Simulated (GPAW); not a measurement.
# HgI2 (Cmc2_1) in GPAW: reference runs

Aim: a first look at HgI2 with PBE, on the cell as given.

Program: GPAW 26.7.0. These are calculated values, not measurements. Logs are shortened: lines on timing, memory, paths and dates and some standing lists are left out, and cuts for length are marked. The log counts tension as positive stress, the text compression.

## 1. Starting point

Symmetry: Cmc2_1, No. 36, orthorhombic system. Conventional cell: a = 4.734 Å, b = 7.408 Å, c = 13.943 Å, α = 90.00°, β = 90.00°, γ = 90.00°. Hg (site symmetry m) is surrounded by 2 I at 2.63 Å. Around I (site symmetry m) lie 1 Hg at 2.63 Å. I (site symmetry m) is surrounded by 1 Hg at 2.63 Å.

## 2. Single point, PBE

Input file run.py:

```python
from ase import Atoms
from ase.dft.bandgap import bandgap
from ase.io import write
from ase.units import Bohr, GPa
from gpaw import GPAW, PW
from gpaw.elf import elf_from_dft_calculation

atoms = Atoms(['Hg', 'Hg', 'I', 'I', 'I', 'I'],
              cell=[[2.3668, -3.70415, 0.0],
                    [2.3668, 3.70415, 0.0],
                    [0.0, 0.0, 13.943]],
              scaled_positions=[[0.3414, 0.6586, 0.5039],
                                [0.6586, 0.3414, 0.0039],
                                [0.5931, 0.4069, 0.3711],
                                [0.4069, 0.5931, 0.8711],
                                [0.0894, 0.9106, 0.6368],
                                [0.9106, 0.0894, 0.1368]],
              pbc=True)

calc = GPAW(mode=PW(600),
            xc='PBE',
            kpts={'size': (7, 7, 2), 'gamma': True},
            occupations={'name': 'fermi-dirac', 'width': 0.05},
            nbands=43,
            convergence={'density': 1e-05, 'energy': 1e-05},
            maxiter=150,
            txt='gpaw.txt')
atoms.calc = calc
energy = atoms.get_potential_energy()
forces = atoms.get_forces()
stress = atoms.get_stress()
calc.write('gs.gpw')
write('result.traj', atoms)
print(f'Energy: {energy:.6f} eV')
print('Forces (eV/A):')
print(forces.round(4))
print('Stress (GPa):', (stress / GPa).round(3))
print('Fermi level:', round(calc.get_fermi_level(), 4), 'eV')
print(f'Gap: {bandgap(calc)[0]:.4f} eV, direct: {bandgap(calc, direct=True)[0]:.4f} eV')

# fields on the real-space grid
write('density.cube', atoms, data=calc.get_pseudo_density() * Bohr**3)
write('potential.cube', atoms, data=calc.get_electrostatic_potential())
write('elf.cube', atoms, data=elf_from_dft_calculation(calc).data)
```

Potentials or basis: GPAW PAW data sets (gpaw-data 1.2.1), pw.

Launch:

```sh
$ OMP_NUM_THREADS=1 python run.py
```

gpaw.txt:

```text
__  _  _
 | _ |_)|_||  |
 |__||  | ||/\| - 26.7.0

Input parameters:
  mode=PW(ecut=600.0),
  convergence={'density': 1e-05, 'energy': 1e-05},
  kpts=MonkhorstPack(size=(7, 7, 2), gamma=True),
  maxiter=150,
  nbands=43,
  occupations=Occupations(name='fermi-dirac', width=0.05),
  xc=XC(name='PBE')

Diagonalizing LCAO Hamiltonian
Converting LCAO to pw mode

         I

           I

          Hg

         I

       I
        Hg

Atoms  # Å, Bohr magnetons
|   | symbol |        x |         y |         z |    initial magnetic moments |
|---|--------|----------|-----------|-----------|-----------------------------|
| 0 |     Hg | 2.366800 |  1.174956 |  7.025878 | ( 0.0000,  0.0000,  0.0000) |
| 1 |     Hg | 2.366800 | -1.174956 |  0.054378 | ( 0.0000,  0.0000,  0.0000) |
| 2 |      I | 2.366800 | -0.689713 |  5.174247 | ( 0.0000,  0.0000,  0.0000) |
| 3 |      I | 2.366800 |  0.689713 | 12.145747 | ( 0.0000,  0.0000,  0.0000) |
| 4 |      I | 2.366800 |  3.041848 |  8.878902 | ( 0.0000,  0.0000,  0.0000) |
| 5 |      I | 2.366800 | -3.041848 |  1.907402 | ( 0.0000,  0.0000,  0.0000) |

Unit cell  # Å
| periodic |        x |         y |         z |   lengths |     angles |
|----------|----------|-----------|-----------|-----------|------------|
|      yes | 2.366800 | -3.704150 |  0.000000 |  4.395733 |  90.000000 |
|      yes | 2.366800 |  3.704150 |  0.000000 |  4.395733 |  90.000000 |
|      yes | 0.000000 |  0.000000 | 13.943000 | 13.943000 | 114.846180 |

Number of symmetries: 2
Symmetry operations  # r_c * U_cc + t_c -> r_c
|   | kind |            matrix            |
|---|------|------------------------------|
| 0 |  E   |  1, 0, 0,  0, 1, 0,  0, 0, 1 |
| 1 |  σ   |  0,-1, 0, -1, 0, 0,  0, 0, 1 |

BZ-sampling:
  Number of BZ points: 98
  Number of IBZ points: 32

  Monkhorst-Pack size: [7, 7, 2]
  Monkhorst-Pack shift: [0.0, 0.0, 0.25]

K-points  # in reciprocal-cell coordinates
|     |                                coordinates |     weight |
|-----|--------------------------------------------|------------|
|   0 | (  0.00000000,   0.00000000,   0.00000000) | 0.01020408 |
|   1 | (  0.00000000,   0.00000000,   0.50000000) | 0.01020408 |
|   2 | (  0.14285714,  -0.14285714,   0.00000000) | 0.02040816 |
|   3 | (  0.14285714,  -0.14285714,   0.50000000) | 0.02040816 |
|   4 | (  0.14285714,   0.00000000,   0.00000000) | 0.04081633 |
|   5 | (  0.14285714,   0.00000000,   0.50000000) | 0.04081633 |
|   6 | (  0.14285714,   0.14285714,   0.00000000) | 0.02040816 |
|   7 | (  0.14285714,   0.14285714,   0.50000000) | 0.02040816 |
|   8 | (  0.28571429,  -0.28571429,   0.00000000) | 0.02040816 |
|   9 | (  0.28571429,  -0.28571429,   0.50000000) | 0.02040816 |
| ... |                                            |            |
|  31 | (  0.42857143,   0.42857143,   0.50000000) | 0.02040816 |

Plane wave coefficients: 8190
Cutoff: 600.0 eV

Spin-components: 1 (collinear spins)
Bands:           43
Projectors:      32
Spin-degeneracy: 2
Datatype:        complex128

Parallelization:
  kpt:    1
  domain: 1
  band:   1

Density:
  Valence electrons: 64.0
  Components: 1
  Grid points: [25 25 80]
  Charge: 0.0  # |e|

Potential:
  Grid points: [25 25 80]

species:
  Hg:
    name:    Mercury
    Z:       80.0
    valence: 18
    core:    62
    charge:  0.0  # [|e|]
    compensation charges:
      type: gauss
      rc: 0.41  # [Å]
      lmax: 2
    cutoffs:
      filter: 2.17  # [Å]
      core: 2.06  # [Å]
    projectors
    | kind |    occ | energy [eV] | rcut [Å] |
    |------|--------|-------------|----------|
    |   6s |  2.000 |      -6.783 |    1.307 |
    |   5p |  6.000 |     -66.572 |    1.291 |
    |   6p |  0.000 |      -1.056 |    1.291 |
    |   5d | 10.000 |      -9.891 |    1.302 |
    |    s |        |      20.429 |    1.307 |
    |    d |        |      17.320 |    1.302 |

    Using partial waves for Hg as LCAO basis

  I:
    name:    Iodine
    Z:       53.0
    valence: 7
    core:    46
    charge:  0.0  # [|e|]
    compensation charges:
      type: gauss
      rc: 0.37  # [Å]
      lmax: 2
    cutoffs:
      filter: 2.06  # [Å]
      core: 2.90  # [Å]
    projectors
    | kind |    occ | energy [eV] | rcut [Å] |
    |------|--------|-------------|----------|
    |   5s |  2.000 |     -17.382 |    1.164 |
    |   5p |  5.000 |      -7.088 |    1.164 |
    |    s |        |       9.829 |    1.164 |
    |    p |        |      20.123 |    1.164 |
    |    d |        |       0.000 |    1.164 |

    Using partial waves for I as LCAO basis

Reference energy: -1840474.740120  # eV

eigensolver:
  PPCG
  Converge bands: occupied
  niter=2

density mixing:
  MSR1-Mixer
  Pratt-step length: 0.05
  Maximum mixing coefficient: 0.75
  Old densities: 10
  SVD Regularization: 0.005
  Good broyden scale: 1.0
  Trust region scale: 1.0
  Backstep threshold: 4.0
  History deletion threshold: 6.0
  Fourier metric: weight=20.0, sigma=0.015

occupation numbers:
  Fermi-Dirac:
    width: 0.0500  # eV

poisson solver:
  ecut: 4800.0  # eV

xc functional:
  name: PBE with 2 nearest neighbor stencil

convergence criteria:
- Maximum integral of absolute [dens]ity change: 1e-05 electrons / valence electron
- Maximum [total energy] change in last 3 cyles: 1e-05 eV / valence electron
- Maximum integral of absolute [eigenst]ate change: 4e-08 eV^2 / valence electron
maximum number of iterations: 150

SCF iterations
|iter     | |      energy | eigst |  dens |
|---------|-|-------------|-------|-------|
|iter:   1| |  -10.225681 | -0.13 |       |
|iter:   2| |  -10.034204 | -1.88 | -1.34 |
|iter:   3| |   -9.571601 | -1.87 | -1.39 |
|iter:   4| |   -9.540468 | -2.24 | -1.66 |
|iter:   5| |   -9.548331 | -3.33 | -2.29 |
|iter:   6| |   -9.550309 | -3.91 | -2.81 |
|iter:   7| |   -9.550758 | -4.44 | -3.30 |
|iter:   8| |   -9.550711c| -5.06 | -3.39 |
|iter:   9| |   -9.550743c| -5.55 | -3.94 |
|iter:  10| |   -9.550748c| -6.07 | -4.18 |
|iter:  11| |   -9.550749c| -6.65 | -4.65 |
|iter:  12| |   -9.550749c| -7.60c| -5.15c|

Converged in 12 steps
Energy contributions relative to reference atoms: (reference = -1840474.740120)

Energy contributions:
  Kinetic:          67.381366
  Coulomb:         -56.828284
  Zero:             -4.432946
  External:          0.000000
  Xc:              -15.670885
  Entropy:          -0.000000
  Spinorbit:         0.000000
  ----------------------------
  Free energy:      -9.550749
  Extrapolated:     -9.550749

dipole moment: (0.000084, 0.000000, -45.225964)  # |e|*Ang

Fermi level: 3.050
Eigenvalues  # (at kpt = [0.000, 0.000, 0.000])
| band index |      eig [eV] | occ [0-2] |
|------------|---------------|-----------|
|          0 |       -60.716 |     2.000 |
|        ... |               |           |
|         24 |         1.367 |     2.000 |
|         25 |         1.547 |     2.000 |
|         26 |         1.591 |     2.000 |
|         27 |         1.718 |     2.000 |
|         28 |         1.729 |     2.000 |
|         29 |         1.755 |     2.000 |
[... 8 lines left out ...]
|         38 |         9.080 |     0.000 |
|         39 |         9.479 |     0.000 |
|        ... |               |           |
|         42 |        10.519 |     0.000 |

Gap: 2.157 eV
Transition (v -> c):
  (s=0, k=1, n=31, [0.00, 0.00, 0.50]) -> (s=0, k=18, n=32, [0.43, -0.43, 0.00])
Direct/indirect transitions are different
Direct gap: 2.330 eV
Transition at: (s=0, k=18, n=31, [0.43, -0.43, 0.00])

Forces  # eV/Ang
|       x |        y |        z |
|---------|----------|----------|
| 0.00000 |  0.00932 |  0.00459 |  # Hg   0
| 0.00000 | -0.00929 |  0.00442 |  # Hg   1
| 0.00000 | -0.31222 | -0.32056 |  # I    2
| 0.00000 |  0.31220 | -0.32051 |  # I    3
| 0.00000 |  0.28017 |  0.31619 |  # I    4
| 0.00000 | -0.28015 |  0.31627 |  # I    5

Stress tensor  # eV/Ang^3
|         x |         y |         z |
|-----------|-----------|-----------|
| -0.007023 |  0.000000 |  0.000000 |
|  0.000000 | -0.016602 | -0.000000 |
|  0.000000 | -0.000000 | -0.014377 |

# Writing to gs.gpw (mode='')
```

It took 3.6 min on 1 thread of Arm Neoverse V2, shared host; peak memory 0.47 GiB.

What came out:

```
Free energy            : -9.5507 eV
Pressure               : 2.0 GPa
Largest force          : 0.447 eV/Å
Band gap on the k mesh : 2.16 eV, indirect (least direct gap 2.33 eV)
```

Forces on the atoms (eV/Å):
```
Hg   0.000  0.009  0.005
Hg   0.000 -0.009  0.004
I    0.000 -0.312 -0.321
I    0.000  0.312 -0.321
I    0.000  0.280  0.316
I    0.000 -0.280  0.316
```

Stress tensor (GPa, compression positive):
```
1.13 0.00 0.00
0.00 2.66 0.00
0.00 0.00 2.30
```

Caveat: spin-orbit coupling is left out, which moves the levels of the heavy elements; an odd mesh through Γ misses points on the zone boundary, where band edges often lie; this functional lacks dispersion, which binds the layers, so the pressure and a relaxed spacing across them are unreliable.
